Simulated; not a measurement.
The system is InCo3N.

```
In Co N
1.0
     3.82710    0.00000    0.00000
     0.00000    3.82710    0.00000
     0.00000    0.00000    3.82710
In Co N
1 3 1
Direct
  0.00000 0.00000 0.00000
  0.00000 0.50000 0.50000
  0.50000 0.00000 0.50000
  0.50000 0.50000 0.00000
  0.50000 0.50000 0.50000
```

The cell comes from a database or a generator and needn't be the stable form of this composition.

Base run:

| Quantity | Value |
| --- | --- |
| Program | unnamed code |
| Functional | PBE |
| Potentials or basis | built-in PAW |
| Cutoff | 420 eV (not typed: the program's choice for these potentials) |
| k mesh | 6 × 6 × 6 |
| Occupations | fermi-dirac, width 0.05 eV |
| Spin | collinear spin, ferromagnetic start |
| Starting moments | [0.0, 4.0, 4.0, 4.0, 0.0] μB |
| Fixed moment | 12 μB |

Its results: pressure 67.0 GPa; site moments In +0.56; Co +2.74; N +0.89 μB.

Task: After a change of settings the same cell gave: pressure 30.9 GPa; site moments In +0.17; Co +2.05; N +0.41 μB. Which change was it?
A. fixed moment from 12 μB to 1.5 μB; moments at the start from [0.0, 4.0, 4.0, 4.0, 0.0] to [0.0, 0.5, 0.5, 0.5, 0.0]
B. fixed moment from 12 μB to 4.5 μB; moments at the start from [0.0, 4.0, 4.0, 4.0, 0.0] to [0.0, 1.5, 1.5, 1.5, 0.0]
C. fixed moment from 12 μB to 7.5 μB; moments at the start from [0.0, 4.0, 4.0, 4.0, 0.0] to [0.0, 2.5, 2.5, 2.5, 0.0]
D. fixed moment from 12 μB to 9 μB; moments at the start from [0.0, 4.0, 4.0, 4.0, 0.0] to [0.0, 3.0, 3.0, 3.0, 0.0]

Result: C.

Caveats: the pressure on the cell as given is tens of GPa; the total moment is fixed, so each spin has its own Fermi level; the thresholds are loose for stress.

Time and hardware: 7 timed runs behind this (PBE single point; inputs of 5 atoms) needed 4.8 to 5.7 s of wall time each (median 5.2 s), on 2 threads of Intel Xeon Platinum 8259CL (Skylake/Cascade Lake). Launch command: `dft run input.yaml --threads 2 --pin off --max-ram 5632MiB --backend cpu --events-out ev --progress --plain --runs-dir out`. The hosts were shared with other jobs. The program was a development build.
